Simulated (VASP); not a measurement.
LaCuSb2 under changes of volume

One of the cells (25.581 Å³/atom); the others are scaled copies at fixed shape and fractional positions:

```
La Sb Cu
1.0
     4.42567    0.00000    0.00000
     0.00000    4.42567    0.00000
     0.00000    0.00000   10.44823
La Sb Cu
2 4 2
Direct
  0.50000 0.00000 0.24929
  0.00000 0.50000 0.75071
  0.50000 0.00000 0.64336
  0.00000 0.50000 0.35664
  0.00000 0.00000 0.00000
  0.50000 0.50000 0.00000
  0.00000 0.00000 0.50000
  0.50000 0.50000 0.50000
```

The cell is a database's computed one.

```yaml
Program: VASP 6.6.1
Functional: PBE
Potentials_or_basis: VASP PAW PBE potentials, release 64 (La, Sb, Cu)
Cutoff: 520 eV
k_mesh: 6 × 6 × 3
Occupations: fermi-dirac, width 0.05 eV
Spin: no spin polarisation
```

| volume (Å³/atom) | energy over the lowest point (meV/atom) | pressure (GPa) | largest force (eV/Å) |
| --- | --- | --- | --- |
| 23.574 | ? | ? | ? |
| 24.076 | 13.93 | 3.9 | 0.599 |
| 24.577 | 4.38 | 2.2 | 0.496 |
| 25.581 | 0.00 | -0.7 | 0.316 |
| 26.082 | 4.17 | -1.9 | 0.288 |
| 26.584 | 11.99 | -3.0 | 0.279 |

What does the run at 23.574 Å³/atom give?

Energy over the lowest point 29.16 meV/atom; pressure 5.8 GPa; largest force 0.713 eV/Å.

Worked out: A Birch-Murnaghan fit of order 3 (a polynomial in V^(-2/3)) to the other rows has its minimum at 25.32 Å³/atom with B0 = V·E''(V) = 70 GPa and B' = 4.6 at fixed shape and positions, which overstates the stiffness. It gives 29.21 meV/atom at 23.574 Å³/atom, against the run's 29.16, and -dE/dV = 5.9 GPa, against 5.8.

Energies are extrapolated to zero smearing.

Time and hardware: 6 timed runs behind this (PBE equation of state; inputs of 8 atoms) took 2.8 to 3.6 min of wall time each (median 3.1 min), on one MPI rank of AMD EPYC 9R45 (Zen 5). Launch command: `mpirun -np 1 vasp_std > vasp.out`. The hosts were shared with other jobs, which can slow a run.
